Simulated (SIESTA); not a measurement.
BiSe under changes of volume

One of the cells (26.865 Å³/atom); the others are scaled copies at fixed shape and fractional positions:

```
Bi Se
1.0
     0.00000    2.99500    2.99500
     2.99500    0.00000    2.99500
     2.99500    2.99500    0.00000
Bi Se
1 1
Direct
  0.00000 0.00000 0.00000
  0.50000 0.50000 0.50000
```

Measurements of this composition are mostly on another form, of space group No. 164.

| Item | Value |
| --- | --- |
| Program | SIESTA 5.4.2 |
| Functional | LDA |
| Potentials or basis | PseudoDojo 0.4 standard (LDA files) |
| Basis | DZP (energy shift 0.003 Ry; two zetas on semicore shells) |
| Grid cutoff | 500 Ry |
| Energy shift | 0.003 Ry |
| k mesh | 8 × 8 × 8 |
| Occupations | fermi-dirac, width 0.05 eV |
| Spin | no spin polarisation |

| volume (Å³/atom) | energy over the lowest point (meV/atom) | pressure (GPa) |
| --- | --- | --- |
| 25.253 | ? | ? |
| 25.791 | 44.91 | 6.7 |
| 26.328 | 25.46 | 4.9 |
| 26.865 | 11.80 | 3.2 |
| 27.403 | 3.51 | 1.7 |
| 27.940 | 0.00 | 0.4 |
| 28.477 | 0.64 | -0.8 |

Q: What does the run at 25.253 Å³/atom give?

A: Energy over the lowest point 71.11 meV/atom; pressure 8.8 GPa.

Worked out: A Birch-Murnaghan fit of order 3 (a polynomial in V^(-2/3)) to the other rows has its minimum at 28.11 Å³/atom with B0 = V·E''(V) = 64 GPa and B' = 4.8. It gives 71.09 meV/atom at 25.253 Å³/atom, against the run's 71.11, and -dE/dV = 8.9 GPa, against 8.8.

Energies are extrapolated to zero smearing.

Caveats: the basis of atomic orbitals isn't converged, which shifts pressures, moduli and gaps.

Cost: 7 timed runs behind this (LDA single point; inputs of 2 atoms) took 28 to 32 s of wall time each (median 30 s), on one thread of Arm Neoverse V1. Launch command of the longest: `siesta < BiSe.fdf > BiSe.out 2>&1`. The hosts were shared with other jobs.
